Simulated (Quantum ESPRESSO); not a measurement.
YC2 under changes of volume

One of the cells (13.945 Å³/atom); the others are scaled copies at fixed shape and fractional positions:

```
Y C
1.0
    -1.83855    1.83855    3.09410
     1.83855   -1.83855    3.09410
     1.83855    1.83855   -3.09410
Y C
1 2
Direct
  0.00000 0.00000 0.00000
  0.60490 0.60490 0.00000
  0.39510 0.39510 0.00000
```

```yaml
Program: Quantum ESPRESSO 7.5
Functional: PBE
Potentials_or_basis: SSSP 1.3 efficiency PBE
Cutoff: 748 eV
Density_cutoff: 5987 eV
k_mesh: 10 × 10 × 10
Occupations: fermi-dirac, width 0.05 eV
Spin: no spin polarisation
```

```tsv
volume (Å³/atom)	energy over the lowest point (meV/atom)	pressure (GPa)	largest force (eV/Å)
13.108	?	?	?
13.387	12.17	6.8	1.046
13.666	3.24	3.4	0.576
13.945	0.00	0.3	0.135
14.224	1.90	-2.5	0.279
14.503	8.46	-5.1	0.668
14.782	19.24	-7.4	1.033
```

Task: What does the run at 13.108 Å³/atom give?

Result: Energy over the lowest point 27.38 meV/atom; pressure 10.6 GPa; largest force 1.547 eV/Å.

Worked out: A Birch-Murnaghan fit of order 3 (a polynomial in V^(-2/3)) to the other rows has its minimum at 13.98 Å³/atom with B0 = V·E''(V) = 146 GPa and B' = 4.0 at fixed shape and positions, which overstates the stiffness. It gives 27.38 meV/atom at 13.108 Å³/atom, against the run's 27.38, and -dE/dV = 10.7 GPa, against 10.6.

Energies are extrapolated to zero smearing.

Caveats: forces of over 1 eV/Å show positions far from the minimum, so gaps and moduli don't describe the material at rest (some runs).

Cost: 7 timed runs behind this (PBE single point; inputs of 3 atoms) needed 56 to 65 s of wall time each (median 65 s), on one thread of Arm Neoverse V1. Launch command: `OMP_NUM_THREADS=1 pw.x -in pw.in > pw.out`. The hosts were shared with other jobs, which can slow a run.
